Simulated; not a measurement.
ZnPt₃ (Pm-3m) under several functionals

Plane-wave DFT with scalar-relativistic PAW potentials. The same structure was relaxed (cell and atoms, symmetry kept) in separate runs at each level. No spin polarisation.

| level | cutoff (eV) | k mesh | V (Å³/atom) | a (Å) | B0 (GPa) |
| --- | --- | --- | --- | --- | --- |
| LDA | 420 | 12×12×12 | 14.231 | 3.847 | – |
| PBEsol | 420 | 12×12×12 | 14.543 | 3.875 | 246 |
| PBE+D3(BJ) | 420 | 12×12×12 | 14.653 | 3.884 | – |
| PBE | 420 | 12×12×12 | 15.162 | 3.929 | – |

Where does r2SCAN (500 eV, k mesh 12×12×12) fall?

V (Å³/atom) 14.774, a (Å) 3.895, B0 (GPa) 235. Its volume is between those of PBE+D3(BJ) and PBE. The usual order of volumes, LDA < PBEsol < PBE, holds here (14.231, 14.543, 15.162 Å³/atom). As a rule LDA overbinds; PBEsol, built on the gradient expansion of slowly varying densities, lies between LDA and PBE; PBE's stronger gradient term for exchange weakens bonds. Adding D3 to PBE changes the volume by -3.4 %; the term is attractive, so it pulls cells in. In metals the pairwise form ignores screening by the conduction electrons, so it can pull in too far. r2SCAN lies 2.6 % under PBE in volume. B0 goes from 246.0 to 235.1 GPa as the volume grows by 1.6 %; on one curve with B' = 5.3 the volume alone, B ∝ V^(−B'), would give 226.3 GPa, and the rest of the difference is the functional's own stiffness.

Spin–orbit coupling is left out, which can shift energies with elements as heavy as these.

Time and hardware: 16 of the runs behind this (inputs of 4 atoms) took 9.2 to 86 s of wall time each (median 21 s), on one thread of various Arm Neoverse processors. For example: PBEsol single point (7 runs), 9.2 to 11 s each; LDA cell relaxation, 42 s; PBE+D3(BJ) cell relaxation, 59 s; PBEsol cell relaxation, 86 s. This isn't a like-for-like benchmark. The hosts were shared with other jobs. The program was a development build.
